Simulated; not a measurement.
HgF: stiffness from a series of strains

```xyz
4
Lattice="-1.8300 1.8300 5.4500 1.8300 -1.8300 5.4500 1.8300 1.8300 -5.4500" Properties=species:S:1:pos:R:3 pbc="T T T"
Hg    0.0000    0.0000    1.2099
Hg    0.0000    0.0000    9.6901
F     0.0000    0.0000    3.5207
F     0.0000    0.0000    7.3793
```

Atom numbers follow the list: Hg1, Hg2, F3, F4.

The cell comes from COD entry 9008977, which wasn't checked; take it as a given geometry.

Spin–orbit coupling is left out, though it moves levels of the heavy atoms by tenths of an eV or more.

Method: DFT, PBEsol, all-electron LAPW, scalar-relativistic.

Sampling and basis: a Γ-centred 10×10×10 k mesh, Fermi–Dirac smearing of 0.02 eV, basis error target 1 meV/atom, no spin polarisation.

The strain is applied along the Cartesian axes of the cell as listed (the other components stay zero). Fractional coordinates are held (clamped ions).

σ is the change of stress from the unstrained cell, whose pressure is -0.52 GPa (positive in compression); in σ tension is positive, so slopes are stress–strain coefficients at that pressure.

Only quantities that a quadratic follows smoothly over the whole series are listed; rougher ones are left out.

| εxx = εyy | σzz (GPa) | σxx (GPa) |
| --- | --- | --- |
| -0.0200 | -2.13 | -1.78 |
| 0.0000 | 0.00 | 0.00 |
| 0.0100 | 0.93 | 0.69 |
| 0.0200 | 1.78 | 1.27 |

Question: Fit the series and read off the stiffness at zero strain.

Answer: Least-squares fits y = p0 + p1 x + p2 x² to the rows give σzz (GPa): p1 = 97.7, p2 = -430; σxx (GPa): p1 = 76.2, p2 = -630. So C13 + C23 = 98 GPa and C11 + C12 = 76 GPa, for these axes.

Question: One run, at εxx = εyy = -0.0100, is withheld. Predict its row.

Answer: The fits give -1.02, -0.83; the run gave -1.02, -0.82.

Cost: 5 timed runs behind this (inputs of 4 atoms) needed 3.8 to 5.8 min of wall time each (median 4.1 min), on one thread of Arm Neoverse V2. Launch command: `dft run input.yaml --threads 1 --pin off --max-ram 4096MiB --backend cpu --events-out ev --progress --plain --runs-dir out`. The hosts were shared, so the times are rough. The program was a development build.
